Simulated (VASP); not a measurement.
# TaS2 (P6_3/mmc) in VASP: settings compared

The runs below take TaS2 through single point, relaxation of cell and atoms, with PBE, PBE+D3.

All numbers are computed with VASP 6.6.1; they aren't measurements. Logs are shortened: lines on timing, memory, paths and dates and some standing lists are left out, and cuts for length are marked.

### 1 The crystal as given

Symmetry: P6_3/mmc, No. 194, hexagonal system. The conventional cell has a = 3.339 Å, b = 3.339 Å, c = 12.551 Å, α = 90.00°, β = 90.00°, γ = 120.00°. Around Ta (site symmetry -6m2) lie 6 S at 2.47 Å. S (site symmetry 3m) has 3 Ta at 2.47 Å as nearest neighbours.

The cell is a database's computed one.

### 2 Single point, PBE

The input, INCAR:

```
SYSTEM = TaS2
  ALGO = Fast
  EDIFF = 1E-6
  ENCUT = 520
  GGA = PE
  ISIF = 2
  ISMEAR = 0
  LASPH = .TRUE.
  LCHARG = .TRUE.
  LELF = .TRUE.
  LREAL = .FALSE.
  LVHAR = .TRUE.
  LWAVE = .FALSE.
  NBANDS = 32
  NELM = 80
  PREC = Accurate
  SIGMA = 0.014
```

The input, KPOINTS:

```
k-points
0
G
  9 9 3
  0 0 0
```

The input, POSCAR:

```
TaS2
1.0
    3.3385202152      0.0000000000      0.0000000000
   -1.6692601076      2.8912433174      0.0000000000
    0.0000000000      0.0000000000     12.5510734900
Ta S
2 4
Direct
    0.0000000000      0.0000000000      0.7500000000
    0.0000000000      0.0000000000      0.2500000000
    0.3333333333      0.6666666667      0.3734672200
    0.6666666667      0.3333333333      0.8734672200
    0.6666666667      0.3333333333      0.6265327800
    0.3333333333      0.6666666667      0.1265327800
```

Potentials or basis: VASP PAW PBE potentials, release 64 (Ta_pv, S).

Started as:

```
$ cat potpaw_PBE.64/Ta_pv/POTCAR potpaw_PBE.64/S/POTCAR > POTCAR
$ mpirun -np 1 vasp_std > vasp.out
```

OUTCAR:

```text
SYSTEM = TaS2
   EDIFF = 1E-6
   ENCUT = 520
   GGA = PE
   ISIF = 2
   ISMEAR = 0
   LASPH = .TRUE.
   LREAL = .FALSE.
   NELM = 80
   PREC = Accurate

 ion  position               nearest neighbor table
   1  0.000  0.000  0.750-   4 2.47   5 2.47   4 2.47   5 2.47   4 2.47   5 2.47
   2  0.000  0.000  0.250-   3 2.47   6 2.47   3 2.47   6 2.47   3 2.47   6 2.47
   3  0.333  0.667  0.373-   2 2.47   2 2.47   2 2.47
   4  0.667  0.333  0.873-   1 2.47   1 2.47   1 2.47
   5  0.667  0.333  0.627-   1 2.47   1 2.47   1 2.47
   6  0.333  0.667  0.127-   2 2.47   2 2.47   2 2.47

  LATTYP: Found a hexagonal cell.
 ALAT       =     3.3385202152
 C/A-ratio  =     3.7594720658

  Lattice vectors:

 A1 = (   3.3385202152,   0.0000000000,   0.0000000000)
 A2 = (  -1.6692601076,   2.8912433174,   0.0000000000)
 A3 = (   0.0000000000,   0.0000000000,  12.5510734900)

Analysis of symmetry for initial positions (statically):
=====================================================================
 Subroutine PRICEL returns:
 Original cell was already a primitive cell.

 Routine SETGRP: Setting up the symmetry group for a
 hexagonal supercell.

 Subroutine GETGRP returns: Found 24 space group operations
 (whereof 12 operations were pure point group operations)
 out of a pool of 24 trial point group operations.

The static configuration has the point symmetry D_3d.
 The point group associated with its full space group is D_6h.

Analysis of symmetry for dynamics (positions and initial velocities):
=====================================================================
 Subroutine PRICEL returns:
 Original cell was already a primitive cell.

 Routine SETGRP: Setting up the symmetry group for a
 hexagonal supercell.

 Subroutine GETGRP returns: Found 24 space group operations
 (whereof 12 operations were pure point group operations)
 out of a pool of 24 trial point group operations.

The dynamic configuration has the point symmetry D_3d.
 The point group associated with its full space group is D_6h.

 Subroutine INISYM returns: Found 24 space group operations
 (whereof 12 operations are pure point group operations),
 and found     1 'primitive' translations

[... 100 lines left out ...]
   NELM   =     80;   NELMIN=  2; NELMDL= -5     # of ELM steps
   EDIFF  = 0.1E-05   stopping-criterion for ELM
   LREAL  =      F    real-space projection
   EDIFFG = 0.1E-04   stopping-criterion for IOM
   NSW    =      0    number of steps for IOM
   IBRION =     -1    ionic relax: 0-MD 1-quasi-New 2-CG
   NFREE  =      0    steps in history (QN), initial steepest desc. (CG)
   ISIF   =      2    stress and relaxation
   ISYM   =      2    0-nonsym 1-usesym 2-fastsym
   POTIM  = 0.5000    time-step for ionic-motion
   TEBEG  =    0.0;   TEEND  =   0.0 temperature during run
   PSTRESS=    0.0 pullay stress
   NELECT =      46.0000    total number of electrons
   NUPDOWN=      -1.0000    fix difference up-down
   EMIN   =  10.00;   EMAX   =-10.00  energy-range for DOS
   EFERMI =   0.00;   METHOD = LEGACY
   ISMEAR =     0;   SIGMA  =   0.01  broadening in eV -4-tet -1-fermi 0-gaus
   EFERMI_NEDOS =   21; number of points for ismear=-14 and -15
   IALGO  =     68    algorithm
   IMIX   =      4    mixing-type and parameters
     AMIX     =   0.40;   BMIX     =  1.00
     AMIX_MAG =   1.60;   BMIX_MAG =  1.00
  volume/ion in A,a.u.               =      20.19       136.26
  Fermi-wavevector in a.u.,A,eV,Ry     =   1.185462  2.240198 19.120538  1.405320
  Thomas-Fermi vector in A             =   2.321655
   LORBIT       =      0    0 simple, 1 ext, 2 COOP (PROOUT), +10 PAW based schemes
   GGA     = PE    functional components
   LHFCALC =     F    Hartree Fock is set to
   AEXX    =    0.0000 exact exchange contribution
   IVDW    =     0    specifies the selected vdW correction
   LEPSILON=     F    determine dielectric tensor
   LRPA    =     F    only Hartree local field effects (RPA)
 non-spin polarized calculation
 RMM-DIIS sequential band-by-band and
 Gauss-broadening in eV      SIGMA  =   0.01
  energy-cutoff  :      520.00
  volume of cell :      121.15
 maximum number of plane-waves:      3290
 NGX is ok and might be reduce to    28
   NGX = 13   NGY = 13   NGZ = 47

 number of electron      45.9999995 magnetization

 Free energy of the ion-electron system (eV)
  ---------------------------------------------------
  ext. energy  EPLUGINS =         0.00000000
  ---------------------------------------------------
  free energy    TOTEN  =       -46.41930558 eV

  energy without entropy =      -46.41832485  energy(sigma->0) =      -46.41881522

 E-fermi :   4.2139     XC(G=0): -10.1791

 val. band max:        4.2116471427   @ k =   0.2222   0.2222   0.3333
 cond. band min:       4.2299951384   @ k =   0.2222   0.2222   0.0000
 fundamental gap:      0.0183479957
 Fermi energy:         4.2139085993

 k-point     1 :       0.0000    0.0000    0.0000
  band No.  band energies     occupation
      1     -30.2688      2.00000
      2     -30.2687      2.00000
      3     -30.1639      2.00000
      4     -30.1639      2.00000
      5     -30.1639      2.00000
      6     -30.1639      2.00000
[... 829 lines left out ...]
     31      10.0873      0.00000
     32      10.7807      0.00000

------------------------ aborting loop because EDIFF is reached ----------------------------------------

  FORCE on cell =-STRESS in cart. coord.  units (eV):
  Direction    XX          YY          ZZ          XY          YZ          ZX
  --------------------------------------------------------------------------------------
  -------------------------------------------------------------------------------------
  Total        0.5234762      0.5234762      2.0619701      0.0000000      0.0000000      0.0000000
  in kB        6.9228994      6.9228994     27.2692640      0.0000000      0.0000000      0.0000000
  external PRESSURE =      13.7050209 kB  Pullay stress =       0.0000000 kB

 VOLUME and BASIS-vectors are now :
 -----------------------------------------------------------------------------
  energy-cutoff  :      520.00
  volume of cell :      121.15
      direct lattice vectors                 reciprocal lattice vectors
     3.338520215  0.000000000  0.000000000     0.299533906  0.172935981  0.000000000
    -1.669260108  2.891243317  0.000000000     0.000000000  0.345871962  0.000000000
     0.000000000  0.000000000 12.551073490     0.000000000  0.000000000  0.079674460

 POSITION                                       TOTAL-FORCE (eV/Angst)
 -----------------------------------------------------------------------------------
      0.00000      0.00000      9.41331        -0.000000      0.000000     -0.000000
      0.00000      0.00000      3.13777         0.000000      0.000000     -0.000000
     -0.00000      1.92750      4.68741         0.000000      0.000000      0.210271
      1.66926      0.96375     10.96295        -0.000000     -0.000000      0.210271
      1.66926      0.96375      7.86366        -0.000000     -0.000000     -0.210271
     -0.00000      1.92750      1.58812         0.000000     -0.000000     -0.210271
 -----------------------------------------------------------------------------------
    total drift:                                0.000000      0.000000      0.000000

  FREE ENERGIE OF THE ION-ELECTRON SYSTEM (eV)
  ---------------------------------------------------
  free  energy   TOTEN  =       -46.4193055850 eV

  energy  without entropy=      -46.4183248500  energy(sigma->0) =      -46.41881522
```

OSZICAR:

```text
N       E                     dE             d eps       ncg     rms          rms(c)
DAV:   1     0.347893454122E+03    0.34789E+03   -0.23167E+04  1592   0.134E+03
DAV:   2    -0.297057496678E+02   -0.37760E+03   -0.36384E+03  1896   0.332E+02
DAV:   3    -0.491378063471E+02   -0.19432E+02   -0.19148E+02  1976   0.712E+01
DAV:   4    -0.495560456929E+02   -0.41824E+00   -0.41618E+00  1984   0.111E+01
DAV:   5    -0.495658974331E+02   -0.98517E-02   -0.98452E-02  1864   0.169E+00    0.271E+01
RMM:   6    -0.465654193538E+02    0.30005E+01   -0.74222E+00  1802   0.116E+01    0.135E+01
RMM:   7    -0.464010611107E+02    0.16436E+00   -0.22608E+00  1877   0.589E+00    0.509E+00
RMM:   8    -0.464327624065E+02   -0.31701E-01   -0.40070E-01  2033   0.271E+00    0.777E-01
RMM:   9    -0.464189134163E+02    0.13849E-01   -0.59382E-02  1899   0.122E+00    0.386E-01
RMM:  10    -0.464193635574E+02   -0.45014E-03   -0.16804E-02  1944   0.586E-01    0.165E-01
RMM:  11    -0.464192858952E+02    0.77662E-04   -0.39537E-03  1924   0.307E-01    0.851E-02
RMM:  12    -0.464193051552E+02   -0.19260E-04   -0.83253E-04  2080   0.141E-01    0.594E-02
RMM:  13    -0.464193066322E+02   -0.14770E-05   -0.17246E-04  2082   0.666E-02    0.272E-02
RMM:  14    -0.464193109507E+02   -0.43185E-05   -0.40745E-05  2254   0.293E-02    0.339E-02
RMM:  15    -0.464193065164E+02    0.44342E-05   -0.26520E-05  1907   0.216E-02    0.325E-02
RMM:  16    -0.464193055850E+02    0.93146E-06   -0.54192E-06  1716   0.130E-02
   1 F= -.46419306E+02 E0= -.46418815E+02  d E =-.980735E-03
```

stdout:

```text
POSCAR found type information on POSCAR TaS
 POSCAR found :  2 types and       6 ions
 scaLAPACK will be used
 LDA part: xc-table for (Slater+PW92), standard interpolation
 POSCAR, INCAR and KPOINTS ok, starting setup
 FFT: planning ... GRIDC
 FFT: planning ... GRID_SOFT
 FFT: planning ... GRID
 WAVECAR not read
 entering main loop
```

Run time: 88 s. Hardware: 1 thread of Intel Xeon Platinum 8559C (Emerald Rapids), shared host; peak memory 0.3 GiB.

What came out:

| Item | Value |
| --- | --- |
| Free energy | -46.4193 eV |
| Pressure | 1.4 GPa |
| Largest force | 0.210 eV/Å |
| Band gap on the k mesh | none (metal or under the smearing width) |

Forces in eV/Å, atoms in the order of the input:
```
Ta   0.000  0.000  0.000
Ta   0.000  0.000  0.000
S    0.000  0.000  0.210
S    0.000  0.000  0.210
S    0.000  0.000 -0.210
S    0.000  0.000 -0.210
```

Levels at points of the mesh, in eV from the Fermi level:
| k point | band 19 | band 20 | band 21 | band 22 | band 23 | band 24 | band 25 | band 26 |
| --- | --- | --- | --- | --- | --- | --- | --- | --- |
| (0.00, 0.00, 0.00) | -1.33 | -1.31 | -1.31 | -0.42 | 0.78 | 1.65 | 3.22 | 3.22 |

Caveat: this functional lacks dispersion, which binds the layers, so the pressure and a relaxed spacing across them are unreliable. Spin-orbit coupling is left out, which matters for the levels of Ta.

### 3 Relaxation of cell and atoms, PBE+D3

The input, INCAR:

```
SYSTEM = TaS2
ALGO = Normal
EDIFF = 1E-6
EDIFFG = -0.005
ENCUT = 600
GGA = PE
IBRION = 2
ISIF = 3
ISMEAR = -1
IVDW = 11
LASPH = .TRUE.
LCHARG = .FALSE.
LREAL = .FALSE.
LWAVE = .FALSE.
NELM = 100
NSW = 60
PREC = Accurate
SIGMA = 0.05
```

KPOINTS is that of step 2.

POSCAR is that of step 2.

Potentials or basis: VASP PAW PBE potentials, release 64 (Ta_pv, S).

Started as:

```
$ cat potpaw_PBE.64/Ta_pv/POTCAR potpaw_PBE.64/S/POTCAR > POTCAR
$ mpirun -np 1 vasp_std > vasp.out
```

Run time: 7 min. Hardware: 1 thread of Intel Xeon Platinum 8559C (Emerald Rapids), shared host; peak memory 0.32 GiB.

It converged, with:

| Quantity | Value |
| --- | --- |
| Free energy | -47.8949 eV |
| Relaxed volume | 19.22 Å³/atom |
| Relaxed cell | a = 3.321 Å, b = 3.321 Å, c = 12.070 Å, α = 90.00°, β = 90.00°, γ = 120.00° |
| Space group after relaxing (to 0.05 Å) | P6_3/mmc (No. 194) |
| Energy gained by relaxing | 5.2 meV/atom |
| Ionic steps | 11 |
| Pressure after relaxing | 0.0 GPa |
| Band gap on the k mesh | none (metal or under the smearing width) |
| Dispersion energy per atom | -0.251 eV |

Forces on the atoms (eV/Å):
```
Ta   0.000  0.000  0.000
Ta   0.000  0.000  0.000
S    0.000  0.000  0.002
S    0.000  0.000  0.002
S    0.000  0.000 -0.002
S    0.000  0.000 -0.002
```

The path:
| step | energy change (eV) | largest force (eV/Å) | pressure (GPa) | volume (Å³) |
| --- | --- | --- | --- | --- |
| 1 | 0.0000 | 0.2241 | -0.39 | 121.15 |
| 2 | -0.0084 | 0.0398 | -0.39 | 120.30 |
| 3 | -0.0084 | 0.0401 | -0.39 | 120.30 |
| 4 | -0.0118 | 0.1254 | 0.37 | 119.20 |
| 5 | -0.0122 | 0.1618 | 0.70 | 118.74 |
| 6 | -0.0138 | 0.1552 | 0.67 | 118.58 |
| 7 | -0.0182 | 0.1364 | 0.59 | 118.08 |
| 8 | -0.0252 | 0.1003 | 0.45 | 117.08 |
| 9 | -0.0311 | 0.0340 | 0.22 | 115.08 |
| 10 | -0.0312 | 0.0225 | -0.16 | 115.47 |
| 11 | -0.0312 | 0.0023 | 0.00 | 115.30 |

Final structure:
```
CELL_PARAMETERS angstrom
3.32119 0.00000 0.00000
-1.66059 2.87623 0.00000
0.00000 0.00000 12.07029
ATOMIC_POSITIONS crystal
Ta 0.00000 0.00000 0.75000
Ta 0.00000 0.00000 0.25000
S 0.33333 0.66667 0.37949
S 0.66667 0.33333 0.87949
S 0.66667 0.33333 0.62051
S 0.33333 0.66667 0.12051
```

Levels at points of the mesh, in eV from the Fermi level:
```tsv
k point	band 20	band 21	band 22	band 23	band 24	band 25
(0.00, 0.00, 0.00)	-1.30	-1.30	-0.21	0.61	1.67	3.15
```

The run has no spin-orbit coupling, so splittings on Ta are missing.
